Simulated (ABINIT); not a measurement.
# Cr2C (P-3m1) in ABINIT: equation of state

How stiff is Cr2C in PBEsol, and what volume does it want? The cell is scaled to several volumes.

Everything below comes from runs of ABINIT 10.8.3 (patched build). Logs are shortened: lines on timing, memory, paths and dates and some standing lists are left out, and cuts for length are marked. The log counts tension as positive stress, the text compression.

### Step 1. The crystal as given

Symmetry: P-3m1, No. 164, trigonal system. The conventional cell has a = 2.816 Å, b = 2.816 Å, c = 4.231 Å, α = 90.00°, β = 90.00°, γ = 120.00°. Around Cr (site symmetry 3m) lie 3 C at 1.95 Å. C (site symmetry -3m) is surrounded by 6 Cr at 1.95 Å.

The cell comes from a database or a generator and needn't be the stable form of this composition.

### Step 2. Equation of state, PBEsol, collinear spin, ferromagnetic start

run.abi

```
# Datasets: one volume each
ndtset 7
scalecart1 3*0.9795861087
scalecart2 3*0.9864848297
scalecart3 3*0.9932883884
scalecart4 3*1.0000000000
scalecart5 3*1.0066227096
scalecart6 3*1.0131594038
scalecart7 3*1.0196128224

# Pseudopotentials
pp_dirpath "./"
pseudos "Cr.GGA_PBE-JTH.xml, C.GGA_PBE-JTH.xml"

# Structure
acell 5.320592278 5.320592278 7.9952724396
rprim
     1.0000000000     0.0000000000     0.0000000000
    -0.5000000000     0.8660254038     0.0000000000
     0.0000000000     0.0000000000     1.0000000000
ntypat 2
znucl 24 6
natom 3
typat 1 1 2
xred
     0.3333333333     0.6666666667     0.7532927000
     0.6666666667     0.3333333333     0.2467073000
     0.0000000000     0.0000000000     0.5000000000

# Plane-wave basis
ecut 625.861884 eV
pawecutdg 45.0
pawxcdev 0

# k points
kptopt 1
ngkpt 11 11 6
nshiftk 1
shiftk 0.0 0.0 0.0

# Exchange and correlation
ixc -116133

# Bands and occupations
nband 22
occopt 3
tsmear 0.05 eV

# Spin
nsppol 2
spinat
     0.0000000000     0.0000000000     3.0000000000
     0.0000000000     0.0000000000     3.0000000000
     0.0000000000     0.0000000000     0.0000000000

# SCF cycle
nstep 100
tolvrs 1.0e-9

# Output
iomode 3
prtwf 0
prtden 0
prteig 0
prtebands 0
```

Potentials or basis: JTH PAW PBE v2.0.

The run is started by

```
mpirun --bind-to none -np 4 abinit run.abi > log 2>&1
```

run.abo:

```text
.Version 10.8.3 of ABINIT
 DATASET    1 : space group P-3 m 1 (#164); Bravais hP (primitive hexag.)
================================================================================
 Values of the parameters that define the memory need for DATASET  1.
     intxc =       0    ionmov =       0      iscf =      17    lmnmax =      18
     lnmax =       6     mgfft =      36  mpssoang =       3    mqgrid =    3001
     natom =       3  nloc_mem =       2    nspden =       2   nspinor =       1
    nsppol =       2      nsym =      12    n1xccc =       1    ntypat =       2
    occopt =       3   xclevel =       2
       mpw =         995          nfft =       20736          nkpt =          84
Pmy_natom=         1
 PAW method is used; the additional fine FFT grid is defined by:
   mgfftf=        48    nfftf =     49152
================================================================================
================================================================================
[... 77 lines left out ...]
================================================================================
 Values of the parameters that define the memory need for DATASET  7.
     intxc =       0    ionmov =       0      iscf =      17    lmnmax =      18
     lnmax =       6     mgfft =      36  mpssoang =       3    mqgrid =    3001
     natom =       3  nloc_mem =       2    nspden =       2   nspinor =       1
    nsppol =       2      nsym =      12    n1xccc =       1    ntypat =       2
    occopt =       3   xclevel =       2
       mpw =        1106          nfft =       20736          nkpt =          84
Pmy_natom=         1
 PAW method is used; the additional fine FFT grid is defined by:
   mgfftf=        50    nfftf =     64800
================================================================================
================================================================================

--------------------------------------------------------------------------------
------------- Echo of variables that govern the present computation ------------
--------------------------------------------------------------------------------
 -outvars: echo values of preprocessed input variables --------
            acell      5.3205922780E+00  5.3205922780E+00  7.9952724396E+00 Bohr
              amu      5.19961000E+01  1.20110000E+01
             ecut      2.30000000E+01 Hartree
                       outvar_i_n : Printing only first  50 k-points.
              ixc     -116133
           jdtset        1    2    3    4    5    6    7
                       outvar_i_n : Printing only first  50 k-points.
         kptrlatt       11    0    0      0   11    0      0    0    6
          kptrlen1     4.69923469E+01
          kptrlen2     4.73232898E+01
          kptrlen3     4.76496677E+01
          kptrlen4     4.79716346E+01
          kptrlen5     4.82893368E+01
          kptrlen6     4.86029127E+01
          kptrlen7     4.89124938E+01
            natom           3
            nband          22
           ndtset           7
            ngfft          24      24      36
          ngfftdg1         32      32      48
          ngfftdg2         32      32      48
          ngfftdg3         32      32      48
          ngfftdg4         36      36      50
          ngfftdg5         36      36      50
          ngfftdg6         36      36      50
          ngfftdg7         36      36      50
             nkpt          84
           nspden           2
           nsppol           2
            nstep         100
             nsym          12
           ntypat           2
                       prtocc : prtvol=0, do not print more k-points.
                       1.000000  1.000000  1.000000  1.000000  1.000000  1.000000
                       1.000000  1.000000  1.000000  1.000000  1.000000  1.000000
                       1.000000  1.000000  1.000000  1.000000  0.000000  0.000000
                       0.000000  0.000000  0.000000  0.000000
                       1.000000  1.000000  1.000000  1.000000  1.000000  1.000000
                       1.000000  1.000000  1.000000  1.000000  1.000000  1.000000
                       1.000000  1.000000  1.000000  1.000000  0.000000  0.000000
                       0.000000  0.000000  0.000000  0.000000
                       1.000000  1.000000  1.000000  1.000000  1.000000  1.000000
                       1.000000  1.000000  1.000000  1.000000  1.000000  1.000000
                       1.000000  1.000000  1.000000  1.000000  0.000000  0.000000
[... 225 lines left out ...]
           useylm           1
                       outvars : Printing only first  50 k-points.
           xangst1    -4.7830632820E-16  1.5923667589E+00  3.1220566296E+00
                       1.3790300653E+00  7.9618337943E-01  1.0224898788E+00
                      -2.5517182169E-16  0.0000000000E+00  2.0722732542E+00
           xangst2     2.9613584710E-16  1.6035809787E+00  3.1440436683E+00
                       1.3887418646E+00  8.0179048936E-01  1.0296907490E+00
                       5.1393773110E-17 -8.9016626222E-17  2.0868672087E+00
           xangst3     2.6585738972E-17  1.6146405075E+00  3.1657274135E+00
                       1.3983196974E+00  8.0732025373E-01  1.0367922890E+00
                       5.1748224129E-17 -2.6889166018E-16  2.1012598512E+00
           xangst4    -5.2846427916E-17  1.6255505715E+00  3.1871181124E+00
                       1.4077680901E+00  8.1277528577E-01  1.0437978548E+00
                       0.0000000000E+00  0.0000000000E+00  2.1154579836E+00
           xangst5    -1.1954300553E-17  1.6363161209E+00  3.2082254701E+00
                       1.4170913293E+00  8.1815806045E-01  1.0507106249E+00
                       0.0000000000E+00  0.0000000000E+00  2.1294680475E+00
           xangst6    -1.0251560843E-17  1.6469418479E+00  3.2290586865E+00
                       1.4262934788E+00  8.2347092395E-01  1.0575336122E+00
[... 10 lines left out ...]
            xcart3     5.0239765512E-17  3.0512283509E+00  5.9823578007E+00
                       2.6424412646E+00  1.5256141754E+00  1.9592534756E+00
                       9.7789971105E-17 -5.0813159528E-16  3.9708056382E+00
            xcart4    -9.9865275494E-17  3.0718453840E+00  6.0227803633E+00
                       2.6602961390E+00  1.5359226920E+00  1.9724920763E+00
                       0.0000000000E+00  0.0000000000E+00  3.9976362198E+00
            xcart5    -2.2590354073E-17  3.0921893239E+00  6.0626674886E+00
                       2.6779145078E+00  1.5460946620E+00  1.9855553185E+00
                       0.0000000000E+00  0.0000000000E+00  4.0241114036E+00
            xcart6    -1.9372642357E-17  3.1122690378E+00  6.1020365621E+00
                       2.6953040501E+00  1.5561345189E+00  1.9984488961E+00
                       0.0000000000E+00  0.0000000000E+00  4.0502427291E+00
            xcart7     3.7477266367E-17  3.1320929420E+00  6.1409040849E+00
                       2.7124720547E+00  1.5660464710E+00  2.0111782131E+00
                      -3.0114489288E-16 -5.2159825492E-16  4.0760411490E+00
             xred      3.3333333333E-01  6.6666666667E-01  7.5329270000E-01
                       6.6666666667E-01  3.3333333333E-01  2.4670730000E-01
                      -9.2518585385E-17  0.0000000000E+00  5.0000000000E-01
            znucl       24.00000    6.00000

================================================================================

 chkinp: Checking input parameters for consistency, jdtset=   1.

 chkinp: Checking input parameters for consistency, jdtset=   2.
[... 36 lines left out ...]
 getcut: wavevector=  0.0000  0.0000  0.0000  ngfft=  32  32  48
         ecut(hartree)=     45.000   => boxcut(ratio)=   2.02952

--- Pseudopotential description ------------------------------------------------
- pspini: atom type   1  psp file is ./Cr.GGA_PBE-JTH.xml
 Pseudopotential format is: paw10
 basis_size (lnmax)=  6 (lmn_size= 18), orbitals=   0   0   1   1   2   2
 Spheres core radius: rc_sph= 2.10817612
 Shapefunction is SIN type: shapef(r)=[sin(pi*r/rshp)/(pi*r/rshp)]**2
 Radius for shape functions =  1.80035846
 Compensation charge density is not taken into account in XC energy/potential

- pspini: atom type   2  psp file is ./C.GGA_PBE-JTH.xml
 Pseudopotential format is: paw10
 basis_size (lnmax)=  4 (lmn_size=  8), orbitals=   0   0   1   1
 Spheres core radius: rc_sph= 1.50736703
 Shapefunction is SIN type: shapef(r)=[sin(pi*r/rshp)/(pi*r/rshp)]**2
 Radius for shape functions =  1.30052589
 Compensation charge density is not taken into account in XC energy/potential

   1.86882985E+03                                ecore*ucvol(ha*bohr**3)
--------------------------------------------------------------------------------

================================================================================

--- !BeginCycle
iteration_state: {dtset: 1, }
solver: {iscf: 17, nstep: 100, nline: 4, wfoptalg: 10, }
tolerances: {tolvrs: 1.00E-09, }
...
[... 1473 lines left out ...]
-Cartesian components of stress tensor (GPa)         [Pressure= -1.9972E+01 GPa]
- sigma(1 1)=  2.02473820E+01  sigma(3 2)=  0.00000000E+00
- sigma(2 2)=  2.02473819E+01  sigma(3 1)=  0.00000000E+00
- sigma(3 3)=  1.94206125E+01  sigma(2 1)=  0.00000000E+00

== END DATASET(S) ==============================================================
================================================================================

 -outvars: echo values of variables after computation  --------
            acell      5.3205922780E+00  5.3205922780E+00  7.9952724396E+00 Bohr
           etotal1    -1.8044631469E+02
           etotal2    -1.8044782586E+02
           etotal3    -1.8044840320E+02
           etotal4    -1.8044813108E+02
           etotal5    -1.8044711276E+02
           etotal6    -1.8044541395E+02
           etotal7    -1.8044309990E+02
            fcart1    -5.5106808726E-28  3.1815930852E-28  1.0126902315E-02
                       4.8218457636E-28 -5.1700887634E-28 -1.0126902315E-02
                       6.8883510908E-29  1.9884956782E-28  1.1564823173E-18
            fcart2    -0.0000000000E+00  2.3695075910E-28  5.4492094998E-03
                      -0.0000000000E+00 -7.1085227729E-28 -5.4492094998E-03
                      -0.0000000000E+00  4.7390151819E-28 -0.0000000000E+00
            fcart3    -2.7173308857E-28 -7.8442585914E-29  1.1111644871E-03
                       1.3586654428E-28  1.5688517183E-28 -1.1111644871E-03
                       1.3586654428E-28 -7.8442585914E-29 -0.0000000000E+00
            fcart4    -0.0000000000E+00 -2.3374832923E-28 -3.0215586816E-03
[... 52 lines left out ...]
           xangst3     2.6585738972E-17  1.6146405075E+00  3.1657274135E+00
                       1.3983196974E+00  8.0732025373E-01  1.0367922890E+00
                       5.1748224129E-17 -2.6889166018E-16  2.1012598512E+00
           xangst4    -5.2846427916E-17  1.6255505715E+00  3.1871181124E+00
                       1.4077680901E+00  8.1277528577E-01  1.0437978548E+00
                       0.0000000000E+00  0.0000000000E+00  2.1154579836E+00
           xangst5    -1.1954300553E-17  1.6363161209E+00  3.2082254701E+00
                       1.4170913293E+00  8.1815806045E-01  1.0507106249E+00
                       0.0000000000E+00  0.0000000000E+00  2.1294680475E+00
           xangst6    -1.0251560843E-17  1.6469418479E+00  3.2290586865E+00
                       1.4262934788E+00  8.2347092395E-01  1.0575336122E+00
                       0.0000000000E+00  0.0000000000E+00  2.1432961494E+00
           xangst7     1.9832115275E-17  1.6574322062E+00  3.2496264939E+00
                       1.4353783956E+00  8.2871610310E-01  1.0642696767E+00
                      -1.5935901438E-16 -2.7601790956E-16  2.1569480853E+00
             xred      3.3333333333E-01  6.6666666667E-01  7.5329270000E-01
                       6.6666666667E-01  3.3333333333E-01  2.4670730000E-01
                      -9.2518585385E-17  0.0000000000E+00  5.0000000000E-01
 Calculation completed.
```

Run time: 6.5 min. Hardware: 4 MPI ranks of Arm Neoverse V2, shared host; peak memory 0.8 GiB.

Results:

- Equilibrium volume: 9.52 Å³/atom
- Bulk modulus at fixed shape and positions: 304 GPa
- Pressure derivative of the bulk modulus: 4.3

Energy against volume, from the lowest point:
| volume (Å³/atom) | energy (meV/atom) |
| --- | --- |
| 9.101 | 18.94 |
| 9.295 | 5.24 |
| 9.488 | 0.00 |
| 9.682 | 2.47 |
| 9.876 | 11.70 |
| 10.069 | 27.11 |
| 10.263 | 48.10 |

Caveat: pressures at fixed basis lie under the slope of the energies; the cell was scaled at fixed shape and fractional positions, which overstates the stiffness of a crystal with free parameters, most of all of layers and chains; the PAW data sets were made with another functional, which shifts forces and pressure a little; the atomic spheres overlap.
